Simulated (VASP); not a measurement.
# MgH2 (P4_2/mnm) in VASP: settings compared, part 2 of 3

VASP 6.6.1. Earlier steps stand in the parts before.

## Step 4: Band structure, PBE0

Contents of POSCAR:

```
MgH2                                    
1.0
    4.4732210778      0.0000000000      0.0000000000
    0.0000000000      4.4732210778      0.0000000000
    0.0000000000      0.0000000000      3.0045388693
  Mg              H             
     2     4
Direct
     0.0000000000000000    0.0000000000000000    0.0000000000000000
     0.5000000000000000    0.5000000000000000    0.5000000000000000
     0.3044202687640052    0.3044202687640052    0.0000000000000000
     0.1955797312359948    0.8044202687640052    0.5000000000000000
     0.6955797312359948    0.6955797312359948    0.0000000000000000
     0.8044202687640052    0.1955797312359948    0.5000000000000000
```

Contents of INCAR.step1:

```
SYSTEM = MgH2
ALGO = Normal ; EDIFF = 1E-5
ENCUT = 520 ; GGA = PE
ISIF = 2 ; ISMEAR = 0
KPAR = 4 ; LASPH = .TRUE.
LCHARG = .FALSE. ; LREAL = .FALSE.
LWAVE = .TRUE. ; NBANDS = 13
NELM = 80 ; PREC = Accurate
SIGMA = 0.03
```

Contents of INCAR.step2:

```
SYSTEM = MgH2
AEXX = 0.25 ; ALGO = Normal
EDIFF = 1E-6 ; ENCUT = 520
GGA = PE ; HFRCUT = -1
ISIF = 2 ; ISMEAR = 0
ISTART = 1 ; KPAR = 4
LASPH = .TRUE. ; LCHARG = .FALSE.
LHFCALC = .TRUE. ; LREAL = .FALSE.
LWAVE = .FALSE. ; NBANDS = 13
NELM = 80 ; PREC = Accurate
PRECFOCK = Fast ; SIGMA = 0.03
```

Contents of KPOINTS:

```
k-points
0
G
  4 4 6
  0 0 0
```

Contents of KPOINTS_OPT:

```
explicit points
6
Reciprocal
 0.0000000000  0.0000000000  0.0000000000 1
 0.5000000000  0.5000000000  0.5000000000 1
 0.5000000000  0.5000000000  0.0000000000 1
 0.0000000000  0.5000000000  0.5000000000 1
 0.0000000000  0.5000000000  0.0000000000 1
 0.0000000000  0.0000000000  0.5000000000 1
```

Launch:

```console
> cat potpaw_PBE.64/Mg/POTCAR potpaw_PBE.64/H/POTCAR > POTCAR
> cp INCAR.step1 INCAR
> mpirun -np 4 vasp_std > vasp.out
> cp INCAR.step2 INCAR
> mpirun -np 4 vasp_std > vasp.out
```

Wall time 1.7 min (4 MPI ranks of Intel Xeon Platinum 8488C (Sapphire Rapids), shared host); peak memory 0.22 GiB.

Results (log left out):

| Item | Value |
| --- | --- |
| Free energy | -20.7218 eV |
| Pressure | -0.1 GPa |
| Largest force | 0.005 eV/Å |
| Band gap on the k mesh | 5.75 eV, indirect (least direct gap 6.61 eV) |
| Band gap along the path | 5.83 eV, indirect (least direct gap 6.82 eV) |

Forces in eV/Å, atoms in the order of the input:
```
Mg   0.000  0.000  0.000
Mg   0.000  0.000  0.000
H    0.004  0.004  0.000
H   -0.004  0.004  0.000
H   -0.004 -0.004  0.000
H    0.004 -0.004  0.000
```

Stress tensor (GPa, compression positive):
```
 0.05  0.00  0.00
 0.00  0.05  0.00
 0.00  0.00 -0.42
```

Levels at points of the mesh, in eV from the valence-band top:
| k point | band 1 | band 2 | band 3 | band 4 | band 5 | band 6 | band 7 | band 8 |
| --- | --- | --- | --- | --- | --- | --- | --- | --- |
| (0.00, 0.00, 0.00) | -7.23 | -1.61 | -1.61 | -0.39 | 6.48 | 7.03 | 11.39 | 11.39 |
| (0.50, 0.00, 0.00) | -5.39 | -5.39 | -0.55 | -0.55 | 7.27 | 7.27 | 12.30 | 12.30 |
| (0.50, 0.50, 0.00) | -4.15 | -4.15 | -3.06 | -3.06 | 11.34 | 11.34 | 11.38 | 11.38 |
| (0.00, 0.00, 0.50) | -3.38 | -3.38 | -0.09 | -0.09 | 8.45 | 8.45 | 8.81 | 8.81 |
| (0.50, 0.00, 0.50) | -2.55 | -2.55 | -1.17 | -1.17 | 7.09 | 7.09 | 8.84 | 8.84 |
| (0.50, 0.50, 0.50) | -2.11 | -2.11 | -1.07 | -1.07 | 5.75 | 5.75 | 5.93 | 5.93 |

Caveat: the PAW data sets were made with another functional, which shifts forces and pressure a little.

## Step 5: Band structure, PBE-EpsX

POSCAR is that of step 4.

Contents of INCAR.step1:

```
SYSTEM = MgH2
ALGO = Normal ; EDIFF = 1E-8
ENCUT = 520 ; GGA = PE
ISIF = 2 ; ISMEAR = 0
KPAR = 4 ; LASPH = .TRUE.
LCHARG = .FALSE. ; LEPSILON = .TRUE.
LREAL = .FALSE. ; LWAVE = .FALSE.
NELM = 80 ; PREC = Accurate
SIGMA = 0.03
```

Contents of KPOINTS.step1:

```
Automatic mesh
0
G
  6 6 10
  0 0 0
```

Contents of INCAR.step2:

```
SYSTEM = MgH2
ALGO = Normal ; EDIFF = 1E-5
ENCUT = 520 ; GGA = PE
ISIF = 2 ; ISMEAR = 0
KPAR = 4 ; LASPH = .TRUE.
LCHARG = .FALSE. ; LREAL = .FALSE.
LWAVE = .TRUE. ; NBANDS = 13
NELM = 80 ; PREC = Accurate
SIGMA = 0.03
```

Contents of KPOINTS.step2:

```
k-points
0
G
  4 4 6
  0 0 0
```

Contents of INCAR.step3:

```
SYSTEM = MgH2
AEXX = 0.2544 ; ALGO = Normal
EDIFF = 1E-6 ; ENCUT = 520
GGA = PE ; HFRCUT = -1
ISIF = 2 ; ISMEAR = 0
ISTART = 1 ; KPAR = 4
LASPH = .TRUE. ; LCHARG = .FALSE.
LHFCALC = .TRUE. ; LREAL = .FALSE.
LWAVE = .FALSE. ; NBANDS = 13
NELM = 80 ; PREC = Accurate
PRECFOCK = Fast ; SIGMA = 0.03
```

Contents of KPOINTS.step3:

```
k-points
0
G
  4 4 6
  0 0 0
```

KPOINTS_OPT is that of step 4.

Potentials or basis: VASP PAW PBE potentials, release 64 (Mg, H).

Launch:

```console
> cat potpaw_PBE.64/Mg/POTCAR potpaw_PBE.64/H/POTCAR > POTCAR
> cp INCAR.step1 INCAR
> cp KPOINTS.step1 KPOINTS
> mpirun -np 4 vasp_std > vasp.out
> cp INCAR.step2 INCAR
> cp KPOINTS.step2 KPOINTS
> mpirun -np 4 vasp_std > vasp.out
> cp INCAR.step3 INCAR
> cp KPOINTS.step3 KPOINTS
> mpirun -np 4 vasp_std > vasp.out
```

OUTCAR:

```text
SYSTEM = MgH2
   AEXX = 0.2544
   EDIFF = 1E-6
   ENCUT = 520
   GGA = PE
   ISIF = 2
   ISMEAR = 0
   ISTART = 1
   LASPH = .TRUE.
   LHFCALC = .TRUE.
   LREAL = .FALSE.
   NELM = 80
   PREC = Accurate
   PRECFOCK = Fast

 ion  position               nearest neighbor table
   1  0.000  0.000  0.000-   3 1.93   5 1.93   4 1.95   6 1.95   4 1.95   6 1.95   2 3.50   2 3.50
                             2 3.50   2 3.50   2 3.50   2 3.50   2 3.50   2 3.50
   2  0.500  0.500  0.500-   4 1.93   6 1.93   5 1.95   3 1.95   3 1.95   5 1.95   1 3.50   1 3.50
                             1 3.50   1 3.50   1 3.50   1 3.50   1 3.50   1 3.50
   3  0.304  0.304  0.000-   1 1.93   2 1.95   2 1.95
   4  0.196  0.804  0.500-   2 1.93   1 1.95   1 1.95
   5  0.696  0.696  0.000-   1 1.93   2 1.95   2 1.95
   6  0.804  0.196  0.500-   2 1.93   1 1.95   1 1.95

  LATTYP: Found a simple tetragonal cell.
 ALAT       =     4.4732210778
 C/A-ratio  =     0.6716723401

  Lattice vectors:

 A1 = (   4.4732210778,   0.0000000000,   0.0000000000)
 A2 = (   0.0000000000,   4.4732210778,   0.0000000000)
 A3 = (   0.0000000000,   0.0000000000,   3.0045388693)

Analysis of symmetry for initial positions (statically):
=====================================================================
 Subroutine PRICEL returns:
 Original cell was already a primitive cell.

 Routine SETGRP: Setting up the symmetry group for a
 simple tetragonal supercell.

 Subroutine GETGRP returns: Found 16 space group operations
 (whereof  8 operations were pure point group operations)
 out of a pool of 16 trial point group operations.

The static configuration has the point symmetry D_2h.
 The point group associated with its full space group is D_4h.

Analysis of symmetry for dynamics (positions and initial velocities):
=====================================================================
 Subroutine PRICEL returns:
 Original cell was already a primitive cell.

 Routine SETGRP: Setting up the symmetry group for a
 simple tetragonal supercell.

 Subroutine GETGRP returns: Found 16 space group operations
 (whereof  8 operations were pure point group operations)
 out of a pool of 16 trial point group operations.

The dynamic configuration has the point symmetry D_2h.
 The point group associated with its full space group is D_4h.

 Subroutine INISYM returns: Found 16 space group operations
 (whereof  8 operations are pure point group operations),
 and found     1 'primitive' translations

----------------------------------------------------------------------------------------

                                     Primitive cell

  volume of cell :      60.1199

  direct lattice vectors                    reciprocal lattice vectors
     4.473221078  0.000000000  0.000000000     0.223552555  0.000000000  0.000000000
     0.000000000  4.473221078  0.000000000     0.000000000  0.223552555  0.000000000
     0.000000000  0.000000000  3.004538869     0.000000000  0.000000000  0.332829776

  length of vectors
     4.473221078  4.473221078  3.004538869     0.223552555  0.223552555  0.332829776

  position of ions in fractional coordinates (direct lattice)
     0.000000000  0.000000000  0.000000000
[... 79 lines left out ...]
   ISPIN  =      1    spin polarized calculation?
   LNONCOLLINEAR =      F non collinear calculations
   LSORBIT =      F    spin-orbit coupling
   LASPH  =      T    aspherical Exc in radial PAW
   ENCUT  =  520.0 eV  38.22 Ry    6.18 a.u.   8.32  8.32  5.59*2*pi/ulx,y,z
   NELM   =     80;   NELMIN=  2; NELMDL=  0     # of ELM steps
   EDIFF  = 0.1E-05   stopping-criterion for ELM
   LREAL  =      F    real-space projection
   EDIFFG = 0.1E-04   stopping-criterion for IOM
   NSW    =      0    number of steps for IOM
   IBRION =     -1    ionic relax: 0-MD 1-quasi-New 2-CG
   NFREE  =      0    steps in history (QN), initial steepest desc. (CG)
   ISIF   =      2    stress and relaxation
   ISYM   =      3    0-nonsym 1-usesym 2-fastsym
   POTIM  = 0.5000    time-step for ionic-motion
   TEBEG  =    0.0;   TEEND  =   0.0 temperature during run
   PSTRESS=    0.0 pullay stress
   NELECT =       8.0000    total number of electrons
   NUPDOWN=      -1.0000    fix difference up-down
   EMIN   =  10.00;   EMAX   =-10.00  energy-range for DOS
   EFERMI =   0.00;   METHOD = LEGACY
   ISMEAR =     0;   SIGMA  =   0.03  broadening in eV -4-tet -1-fermi 0-gaus
   EFERMI_NEDOS =   21; number of points for ismear=-14 and -15
   IALGO  =     38    algorithm
   IMIX   =      1    mixing-type and parameters
     AMIX     =   0.40;   BMIX     =  1.00
     AMIX_MAG =   1.60;   BMIX_MAG =  1.00
  volume/ion in A,a.u.               =      10.02        67.62
  Fermi-wavevector in a.u.,A,eV,Ry     =   0.835793  1.579419  9.504345  0.698550
  Thomas-Fermi vector in A             =   1.949410
   LORBIT       =      0    0 simple, 1 ext, 2 COOP (PROOUT), +10 PAW based schemes
   GGA     = PE    functional components
   LHFCALC =     T    Hartree Fock is set to
   PRECFOCK=fast      Normal, Fast or Accurate (Low or Medium for compatibility)
   ENCUT4O =  -1.0   cutoff for four orbital integrals eV
   NKREDX  =     1    reduce k-point grid by
   NKREDY  =     1    reduce k-point grid by
   NKREDZ  =     1    reduce k-point grid by
   AEXX    =    0.2544 exact exchange contribution
   HFSCREEN=    0.0000 screening length (either q_TF or 0.3 A-1)
   HFSCREENC=   0.0000 screening length for correlation (either q_TF or 0.3 A-1)
   ENCUTFOCK=  -1.0 apply spherical cutoff to Coloumb kernel
   IVDW    =     0    specifies the selected vdW correction
   LEPSILON=     F    determine dielectric tensor
   LRPA    =     F    only Hartree local field effects (RPA)
 non-spin polarized calculation
 Gauss-broadening in eV      SIGMA  =   0.03
  energy-cutoff  :      520.00
  volume of cell :       60.12
 maximum number of plane-waves:      1639
 NGX is ok and might be reduce to    36
  NGX = 20; NGY = 20; NGZ = 14

 number of electron       8.0000002 magnetization

 Free energy of the ion-electron system (eV)
  ---------------------------------------------------
  ext. energy  EPLUGINS =         0.00000000
  ---------------------------------------------------
  free energy    TOTEN  =       -20.77655807 eV

  energy without entropy =      -20.77655807  energy(sigma->0) =      -20.77655807

 E-fermi :  -1.5129     XC(G=0):  -6.6870

 val. band max:       -1.6776590916   @ k =   0.2500   0.0000   0.0000
 cond. band min:       4.1040991491   @ k =   0.5000   0.5000   0.5000
 fundamental gap:      5.7817582407
 Fermi energy:        -1.5128828388

 k-point     1 :       0.0000    0.0000    0.0000
  band No.  band energies     occupation
      1      -8.9234      2.00000
      2      -3.2950      2.00000
      3      -3.2950      2.00000
      4      -2.0705      2.00000
      5       4.8303      0.00000
      6       5.3860      0.00000
      7       9.7512      0.00000
      8       9.7512      0.00000
      9      11.5684      0.00000
     10      11.8332      0.00000
     11      12.8080      0.00000
     12      15.9110      0.00000
     13      15.9110      0.00000
[... 354 lines left out ...]
  band No.  band energies     occupation
      1      -3.7888      2.00000
      2      -3.7888      2.00000
      3      -2.7507      2.00000
      4      -2.7507      2.00000
      5       4.1041      0.00000
      6       4.1041      0.00000
      7       4.2845      0.00000
      8       4.2845      0.00000
      9      13.8429      0.00000
     10      13.8429      0.00000
     11      15.2104      0.00000
     12      15.2104      0.00000
     13      17.1584      0.00000

------------------------ aborting loop because EDIFF is reached ----------------------------------------

  FORCE on cell =-STRESS in cart. coord.  units (eV):
  Direction    XX          YY          ZZ          XY          YZ          ZX
  --------------------------------------------------------------------------------------
  -------------------------------------------------------------------------------------
  Total        0.0119447      0.0119447     -0.1643719     -0.0000000      0.0000000      0.0000000
  in kB        0.3183238      0.3183238     -4.3804578     -0.0000000      0.0000000      0.0000000
  external PRESSURE =      -1.2479368 kB  Pullay stress =       0.0000000 kB

 VOLUME and BASIS-vectors are now :
 -----------------------------------------------------------------------------
  energy-cutoff  :      520.00
  volume of cell :       60.12
      direct lattice vectors                 reciprocal lattice vectors
     4.473221078  0.000000000  0.000000000     0.223552555  0.000000000  0.000000000
     0.000000000  4.473221078  0.000000000     0.000000000  0.223552555  0.000000000
     0.000000000  0.000000000  3.004538869     0.000000000  0.000000000  0.332829776

 POSITION                                       TOTAL-FORCE (eV/Angst)
 -----------------------------------------------------------------------------------
      0.00000      0.00000      0.00000        -0.000000     -0.000000      0.000000
      2.23661      2.23661      1.50227        -0.000000     -0.000000      0.000000
      1.36174      1.36174      0.00000         0.003865      0.003865      0.000000
      0.87487      3.59835      1.50227        -0.003865      0.003865     -0.000000
      3.11148      3.11148      0.00000        -0.003865     -0.003865      0.000000
      3.59835      0.87487      1.50227         0.003865     -0.003865      0.000000
 -----------------------------------------------------------------------------------
    total drift:                                0.000000      0.000000     -0.000000

  FREE ENERGIE OF THE ION-ELECTRON SYSTEM (eV)
  ---------------------------------------------------
  free  energy   TOTEN  =       -20.7765580741 eV

  energy  without entropy=      -20.7765580741  energy(sigma->0) =      -20.77655807
```

Wall time 2.3 min (4 MPI ranks of Intel Xeon Platinum 8488C (Sapphire Rapids), shared host); peak memory 0.29 GiB.

What came out:

```yaml
Free_energy: -20.7766 eV
Pressure: -0.1 GPa
Largest_force: 0.005 eV/Å
Band_gap_on_the_k_mesh: 5.78 eV, indirect (least direct gap 6.65 eV)
Band_gap_along_the_path: 5.87 eV, indirect (least direct gap 6.85 eV)
```

Forces in eV/Å, atoms in the order of the input:
```
Mg   0.000  0.000  0.000
Mg   0.000  0.000  0.000
H    0.004  0.004  0.000
H   -0.004  0.004  0.000
H   -0.004 -0.004  0.000
H    0.004 -0.004  0.000
```

Stress tensor (GPa, compression positive):
```
 0.03  0.00  0.00
 0.00  0.03  0.00
 0.00  0.00 -0.44
```

Caveat: the PAW data sets were made with another functional, which shifts forces and pressure a little.

## Step 6: Phonons, PBEsol

Contents of POSCAR:

```
MgH2
1.0
    4.4732210778      0.0000000000      0.0000000000
    0.0000000000      4.4732210778      0.0000000000
    0.0000000000      0.0000000000      3.0045388692
  Mg              H
     2     4
Direct
     0.0000000000000000    0.0000000000000000    0.0000000000000000
     0.5000000000000000    0.5000000000000000    0.5000000000000000
     0.3044202687635789    0.3044202687635789    0.0000000000000000
     0.1955797312364211    0.8044202687635789    0.5000000000000000
     0.6955797312364211    0.6955797312364211    0.0000000000000000
     0.8044202687635789    0.1955797312364211    0.5000000000000000
```

Contents of INCAR.step1:

```
SYSTEM = MgH2
PREC = Accurate
ENCUT = 600
EDIFF = 1E-8
ISMEAR = 0
SIGMA = 0.03
LREAL = .False.
LASPH = .True.
NELM = 80
ALGO = Fast
ISIF = 3
LWAVE = .False.
LCHARG = .False.
GGA = PS
KPAR = 2
IBRION = 2
NSW = 40
EDIFFG = -0.002
```

Contents of INCAR.step2:

```
SYSTEM = MgH2
PREC = Accurate
ENCUT = 600
EDIFF = 1E-8
ISMEAR = 0
SIGMA = 0.03
LREAL = .False.
LASPH = .True.
NELM = 80
ALGO = Fast
ISIF = 2
LWAVE = .False.
LCHARG = .False.
GGA = PS
KPAR = 2
IBRION = 6
NFREE = 2
POTIM = 0.015
NSW = 1
```

Contents of KPOINTS:

```
regular mesh
0
Gamma
  6 6 10
  0 0 0
```

Potentials or basis: VASP PAW PBE potentials, release 64 (Mg, H).

Launch:

```console
> cat potpaw_PBE.64/Mg/POTCAR potpaw_PBE.64/H/POTCAR > POTCAR
> cp INCAR.step1 INCAR
> mpirun -np 2 vasp_std > vasp.out
> cp CONTCAR POSCAR
> cp INCAR.step2 INCAR
> mpirun -np 2 vasp_std > vasp.out
```

OUTCAR:

```text
SYSTEM = MgH2
   PREC = Accurate
   ENCUT = 600
   EDIFF = 1E-8
   ISMEAR = 0
   LREAL = .False.
   LASPH = .True.
   NELM = 80
   ISIF = 2
   GGA = PS
   IBRION = 6
   NFREE = 2
   POTIM = 0.015
   NSW = 1

 ion  position               nearest neighbor table
   1  0.000  0.000  0.000-   3 1.93   5 1.93   4 1.95   6 1.95   4 1.95   6 1.95   2 3.50   2 3.50
                             2 3.50   2 3.50   2 3.50   2 3.50   2 3.50   2 3.50
   2  0.500  0.500  0.500-   4 1.93   6 1.93   5 1.95   3 1.95   3 1.95   5 1.95   1 3.50   1 3.50
                             1 3.50   1 3.50   1 3.50   1 3.50   1 3.50   1 3.50
   3  0.304  0.304  0.000-   1 1.93   2 1.95   2 1.95
   4  0.196  0.804  0.500-   2 1.93   1 1.95   1 1.95
   5  0.696  0.696  0.000-   1 1.93   2 1.95   2 1.95
   6  0.804  0.196  0.500-   2 1.93   1 1.95   1 1.95

  LATTYP: Found a simple tetragonal cell.
 ALAT       =     4.4730325536
 C/A-ratio  =     0.6717732512
[... 832 lines left out ...]

  energy  without entropy=      -17.7409696895  energy(sigma->0) =      -17.74096969

 INTERNAL STRAIN TENSORS FROM DISPLACED ATOMS
 ============================================

 INTERNAL STRAIN TENSOR FOR ION    1 for displacements in x,y,z  (eV/Angst):
          X           Y           Z          XY          YZ          ZX
  --------------------------------------------------------------------------------
  x     0.00000     0.00000     0.00000     0.00000     0.00000     0.00000
  y     0.00000     0.00000     0.00000     0.00000     0.00000     0.00000
  z     0.00000     0.00000     0.00000     0.00000     0.00000     0.00000

 INTERNAL STRAIN TENSOR FOR ION    6 for displacements in x,y,z  (eV/Angst):
          X           Y           Z          XY          YZ          ZX
  --------------------------------------------------------------------------------
  x    -0.00065    -0.43601     1.01910     0.61295     0.00000     0.00000
  y     0.43601     0.00065    -1.01910    -0.61295     0.00000     0.00000
  z     0.00000     0.00000     0.00000     0.00000    -1.44794     1.44794

 Eigenvectors and eigenvalues of the dynamical matrix
 ----------------------------------------------------

   1 f  =   44.603623 THz   280.252832 2PiTHz 1487.816732 cm-1   184.465682 meV
             X         Y         Z           dx          dy          dz
      0.000000  0.000000  0.000000     0.000000    0.000000    0.000000
      2.236516  2.236516  1.502432    -0.000000    0.000000    0.000000
      1.361764  1.361764  0.000000     0.353553    0.353553    0.000000
      0.874752  3.598281  1.502432     0.353553   -0.353553   -0.000000
      3.111268  3.111268  0.000000    -0.353553   -0.353553    0.000000
      3.598281  0.874752  1.502432    -0.353553    0.353553   -0.000000
[... 145 lines left out ...]
  18 f/i=    0.001624 THz     0.010205 2PiTHz    0.054179 cm-1     0.006717 meV
             X         Y         Z           dx          dy          dz
      0.000000  0.000000  0.000000     0.492050   -0.468880   -0.000000
      2.236516  2.236516  1.502432     0.492051   -0.468881   -0.000000
      1.361764  1.361764  0.000000     0.099844   -0.095142   -0.000000
      0.874752  3.598281  1.502432     0.099833   -0.095131   -0.000000
      3.111268  3.111268  0.000000     0.099844   -0.095142   -0.000000
      3.598281  0.874752  1.502432     0.099833   -0.095131   -0.000000

 ELASTIC MODULI CONTR FROM IONIC RELAXATION (kBar)
 Direction    XX          YY          ZZ          XY          YZ          ZX
 --------------------------------------------------------------------------------
 XX         -50.8058     47.6473      7.3713      0.0000      0.0000      0.0000
 YY          47.6473    -50.8058      7.3713     -0.0000     -0.0000     -0.0000
 ZZ           7.3713      7.3713    -34.4064      0.0000      0.0000      0.0000
 XY           0.0000     -0.0000      0.0000     -9.8396      0.0000      0.0000
 YZ           0.0000     -0.0000      0.0000      0.0000    -60.8783      0.0000
 ZX           0.0000     -0.0000      0.0000      0.0000      0.0000    -60.8783
 --------------------------------------------------------------------------------
```

Wall time 99 s (2 MPI ranks of AMD EPYC 9R45 (Zen 5), shared host); peak memory 0.31 GiB.

What came out:

- Highest phonon frequency at Γ, LO-TO splitting left out: 1488 cm⁻¹

Phonon frequencies in cm⁻¹ (negative: imaginary):
| q point | frequencies |
| --- | --- |
| (0.000, 0.000, 0.000) | 0 0 0 182 236 299 299 491 491 741 891 999 999 1133 1221 1221 1323 1488 |

Caveat: the PAW data sets were made with another functional, which shifts forces and pressure a little.

(Continued in part 3 of 3.)
